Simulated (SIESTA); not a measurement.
**AlPt3: equation of state with PBEsol**

AlPt3:

```
Pt Al
1.0
     3.88993    0.00000    0.00000
     0.00000    3.88993    0.00000
     0.00000    0.00000    3.88993
Pt Al
3 1
Direct
  0.50000 0.00000 0.50000
  0.50000 0.50000 0.00000
  0.00000 0.50000 0.50000
  0.00000 0.00000 0.00000
```

The cell comes from a database or a generator and needn't be the stable form of this composition.

```json
{"Program": "SIESTA 5.4.2", "Task": "equation of state", "Functional": "PBEsol", "Potentials or basis": "PseudoDojo 0.4 standard (PBEsol files)", "Basis": "DZP (energy shift 0.003 Ry; two zetas on semicore shells)", "Grid cutoff": "800 Ry", "Energy shift": "0.003 Ry", "k mesh": "7 × 7 × 7", "Occupations": "fermi-dirac, width 0.05 eV", "Spin": "no spin polarisation"}
```

```yaml
Equilibrium_volume: 14.77 Å³/atom
Bulk_modulus: 253 GPa
Pressure_derivative_of_the_bulk_modulus: "4.5 (rough: it moves with the points fitted)"
```

Energy against volume, from the lowest point:
```tsv
volume (Å³/atom)	energy (meV/atom)
13.832	53.47
14.127	24.45
14.421	6.86
14.715	0.00
15.009	2.89
15.304	13.98
15.598	32.68
```

All runs of the series together: 15 min on 1 thread of Intel(R) Xeon(R) 6975P-C (Granite Rapids), on a shared host.

Caveat: short orbitals over semicore shells can move pressures by several GPa; the basis of atomic orbitals isn't converged, which shifts pressures, moduli and gaps. The run has no spin-orbit coupling, so splittings on Pt are missing.
